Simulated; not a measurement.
**Settings and field gradients in LiBH₄**

Cell: a computed structure from the Materials Project (it need not be an observed phase).

Space group Pnma (No. 62); a = 6.9508, b = 4.3380, c = 6.6204 Å.

```csv
site,Wyckoff,site symmetry,x,y,z
Li,4c,.m.,0.1598,0.2500,0.1091
B,4c,.m.,0.3035,0.2500,0.4283
H9,8d,1,0.3010,0.5253,0.9274
H17,4c,.m.,0.9082,0.2500,0.9244
H21,4c,.m.,0.3998,0.2500,0.2741
```

One atom of each set is listed.

Reference run. Method: Kohn–Sham DFT, PBE, plane waves and PAW, scalar-relativistic, 420 eV cutoff, Γ-centred 4×7×4 k-points, Fermi–Dirac smearing 0.02 eV.

It gives V_zz (10²¹ V/m²) H9 1.79 (η 0.15), B 0.15 (η 0.27), among others. Each of these runs changes the input as listed (caps on SCF iterations aside):

A. scf.algorithm: not typed → density_mixing; kpoints.mp_grid.grid: [4, 7, 4] → [1, 2, 1]
B. scf.convergence.dr2_threshold: not typed → 1e-20

Question: Which of these changes matter for the gradients?

Answer: 

```json
{"run": "A", "H9 V_zz (η)": "1.80 (0.16)", "B V_zz (η)": "0.18 (0.66)", "largest change of a gradient tensor, all atoms": "0.06", "note": "converged; mesh coarser than the reference's"}
{"run": "B", "H9 V_zz (η)": "1.79 (0.15)", "B V_zz (η)": "0.15 (0.27)", "largest change of a gradient tensor, all atoms": "0.00", "note": "converged"}
```

Run A moves them most, on B (V_zz from 0.15 to 0.18). Run B holds an SCF threshold far outside the usual range, which doesn't reach the result here.

In run A the shift comes from kpoints.mp_grid.grid: the other keys steer the path to self-consistency or leave the density as it is.

On the reference run: The lattice is static: at room temperature BH₄ may turn and average the couplings of its hydrogen.

Run times: 3 timed runs behind this (inputs of 24 atoms) took 3.2 to 28 s of wall time each, on one thread of Intel Xeon Platinum 8259CL (Skylake/Cascade Lake). Launch command: `dft run input.yaml --threads 1 --pin off --max-ram 2560MiB --backend cpu --events-out ev --progress --plain --runs-dir out`. The hosts were shared with other jobs. The program was a development build.
